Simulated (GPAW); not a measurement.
**CeO2: equation of state with PBE**

**Measured values to compare with.**

From “Atomistic and experimental study on thermal conductivity of bulk and porous cerium dioxide”, 2019, pmc:6474893, for a bulk crystal of CeO2 at 300 K: bulk modulus 204 GPa.

Crystal: CeO2.

```
Ce O
1.0
     0.00000    2.70365    2.70365
     2.70365    0.00000    2.70365
     2.70365    2.70365    0.00000
Ce O
1 2
Direct
  0.00000 0.00000 0.00000
  0.75000 0.75000 0.75000
  0.25000 0.25000 0.25000
```

```json
{"Program": "GPAW 26.7.0", "Task": "equation of state", "Functional": "PBE", "Potentials or basis": "GPAW PAW data sets (gpaw-data 1.2.1)", "Cutoff": "800 eV", "Basis": "pw", "k mesh": "9 × 9 × 9", "Occupations": "fermi-dirac, width 0.05 eV", "Spin": "collinear spin, ferromagnetic start", "Starting moments": "[1.0, 0.0, 0.0] μB", "Maxiter": "150", "Eos scales": "[0.94, 0.96, 0.98, 1.0, 1.02, 1.04, 1.06]"}
```

```yaml
Equilibrium_volume: 13.65 Å³/atom
Bulk_modulus: 173 GPa
Pressure_derivative_of_the_bulk_modulus: 4.6
```

Energy against volume, from the lowest point:
```csv
volume (Å³/atom),energy (meV/atom)
12.385,75.91
12.648,45.80
12.912,23.88
13.175,9.48
13.439,1.77
13.702,0.00
13.966,3.63
```

Wall time 17 min on 1 thread of Arm Neoverse N1, on a shared host, peak memory 0.54 GiB.

A measured bulk modulus of CeO2 is 204 GPa (300 K; quoted in “Atomistic and experimental study on thermal conductivity of bulk and porous cerium dioxide”, 2019, pmc:6474893); the calculated 173 GPa misses it by -15.3 %. The fit is for a static lattice scaled at fixed shape and fixed fractional positions. The cell as given is a measured one (13.18 Å³/atom); PBE puts the equilibrium volume +3.6 % from it, thermal expansion not counted.

Caveat: one-centre terms of the f shell are cut off; the magnetic or orbital state may not be the lowest; without U or exact exchange the f levels are misplaced, which can shift volumes. The state reached can hang on the start; a lower one may exist.
